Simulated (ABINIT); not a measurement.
Crystal: YbS.

```
Yb S
1.0
     0.00000    2.83850    2.83850
     2.83850    0.00000    2.83850
     2.83850    2.83850    0.00000
Yb S
1 1
Direct
  0.50000 0.50000 0.50000
  0.00000 0.00000 0.00000
```

Program: ABINIT 10.8.3 (patched build). Alike in all runs: task single point; spin collinear, ferromagnetic start; cell as given; smearing fermi-dirac 0.05 eV.

Question: Order these runs on this cell by their pressure, lowest first.
A. level LDA; potentials or basis JTH PAW LDA v2.0; k mesh 5 × 5 × 5; cutoff (eV) 680; fine-grid cutoff 1278.94 eV; mesh quality coarse
B. level PBE; potentials or basis JTH PAW PBE v2.0; k mesh 6 × 6 × 6; cutoff (eV) 544; fine-grid cutoff 1088.46 eV; mesh quality not flagged
C. level PBEsol; potentials or basis JTH PAW PBE v2.0; k mesh 3 × 3 × 3; cutoff (eV) 544; fine-grid cutoff 1088.46 eV; mesh quality coarse

Answer: A (-8.1 GPa), C (-5.9 GPa), B (-2.4 GPa).

Caveats: some runs use coarse meshes; small starting moments can end in a higher magnetic state in this program; the PAW data sets were made with another functional, which shifts forces and pressure a little (some runs).

Wall times with 2 atoms in the input: LDA single point, 60 s; PBEsol single point, 71 s; PBE single point, 95 s. They ran on one thread of Arm Neoverse V1. Launch command: `abinit run.abi > log 2>&1`. Each time covers all that its run computed. The hosts were shared with other jobs.
